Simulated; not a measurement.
CaSi2:

```
Ca Si
1.0
    -2.12835    2.12835    6.76152
     2.12835   -2.12835    6.76152
     2.12835    2.12835   -6.76152
Ca Si
2 4
Direct
  0.00000 0.00000 0.00000
  0.75000 0.25000 0.50000
  0.41546 0.41546 0.00000
  0.16546 0.66546 0.50000
  0.58454 0.58454 0.00000
  0.33454 0.83454 0.50000
```

Measurements of this composition are mostly on another form, of space group No. 166.

| Quantity | Value |
| --- | --- |
| Program | unnamed code |
| Task | single point |
| Functional | PBE |
| Potentials or basis | built-in PAW |
| Cutoff | 420 eV (not typed: the program's choice for these potentials) |
| k mesh | 9 × 9 × 9 |
| Occupations | fermi-dirac, width 0.05 eV |
| Spin | no spin polarisation |

On this cell: pressure 0.9 GPa; largest force 0.141 eV/Å; band gap on the k mesh none (metal or under the smearing width).

The same run follows on a disturbed copy (atoms moved at random, drawn with an rms of 0.05 Å):

```
CELL_PARAMETERS angstrom
-2.12835 2.12835 6.76152
2.12835 -2.12835 6.76152
2.12835 2.12835 -6.76152
ATOMIC_POSITIONS crystal
Ca 0.99933 0.99759 0.99669
Ca 0.74908 0.25666 0.50724
Si 0.41839 0.41372 0.00254
Si 0.16749 0.65016 0.49710
Si 0.58752 0.58922 0.00245
Si 0.33443 0.83711 0.50380
```

Task: What does the disturbed cell give?

Result: The energy (extrapolated to zero smearing) moves by +6.4 meV/atom; pressure 0.9 GPa; largest force 0.778 eV/Å; band gap on the k mesh none (metal or under the smearing width).

Forces in eV/Å, atoms in the order of the input:
```
Ca  -0.009  0.038 -0.114
Ca  -0.161  0.060  0.049
Si   0.126 -0.037  0.170
Si   0.115 -0.314  0.703
Si   0.045  0.274 -0.532
Si  -0.116 -0.020 -0.276
```

Stress tensor (GPa, compression positive):
```
 0.67  0.00  0.07
 0.00  2.48 -0.19
 0.07 -0.19 -0.50
```

Of two timed runs behind this (PBE single point; inputs of 6 atoms), the shorter took 5.5 s of wall time and the longer 49 s, on 2 threads of Intel Xeon at 2.7 GHz. Launch command: `dft run input.yaml --threads 2 --pin off --max-ram 5120MiB --backend cpu --events-out ev --progress --plain --runs-dir out`. The hosts were shared with other jobs. The program was a development build.
